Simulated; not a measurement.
AlAs:

```
As Al
1.0
     0.00000    2.64846    2.64846
     2.64846    0.00000    2.64846
     2.64846    2.64846    0.00000
As Al
1 1
Cartesian
  0.0000 0.0000 0.0000
  2.6485 2.6485 2.6485
```

Measurements of this composition are mostly on another form, of space group No. 216.

| Property | Result |
| --- | --- |
| Program | unnamed code |
| Task | relaxation of cell and atoms |
| Functional | PBEsol |
| Dispersion | D4 |
| Potentials or basis | built-in PAW |
| Cutoff | 420 eV (not typed: the program's choice for these potentials) |
| k mesh | 9 × 9 × 9 |
| Occupations | fermi-dirac, width 0.05 eV |
| Spin | no spin polarisation |

At the start: volume 18.58 Å³/atom.

Problem. Where does the relaxation end?

Solution. It ends after 5 steps and the volume is 17.63 Å³/atom (-5.1 %); space group Fm-3m (No. 225, to 0.05 Å).

The path:
| step | energy change (eV) | largest force (eV/Å) | volume (Å³) |
| --- | --- | --- | --- |
| 1 | 0.0000 | 0.0000 | 37.15 |
| 2 | -0.0271 | 0.0000 | 34.98 |
| 3 | -0.0277 | 0.0000 | 35.29 |
| 4 | -0.0277 | 0.0000 | 35.26 |
| 5 | -0.0274 | 0.0000 | 35.26 |

Final structure:
```
As Al
1.0
     0.00000    2.60271    2.60271
     2.60271    0.00000    2.60271
     2.60271    2.60271    0.00000
As Al
1 1
Cartesian
  0.0000 0.0000 0.0000
  2.6027 2.6027 2.6027
```

Caveat: the plane-wave basis is chosen anew once the cell has moved, so the energies of steps on either side of that aren't comparable; pairwise dispersion overbinds metals, which lowers pressure and volume; the PAW data sets come from PBE, with cores solved anew for the run's functional, which leaves a small shift of forces and pressure.

Cost: the PBEsol+D4 cell relaxation behind this (2 atoms in its input) took 4 s of wall time on 2 threads of Arm Neoverse V1, with a peak memory of 0.31 GiB. The command was `dft run input.yaml --threads 2 --pin off --max-ram 5632MiB --backend cpu --events-out ev --progress --plain --runs-dir out`. The host was shared with other jobs. The program was a development build.
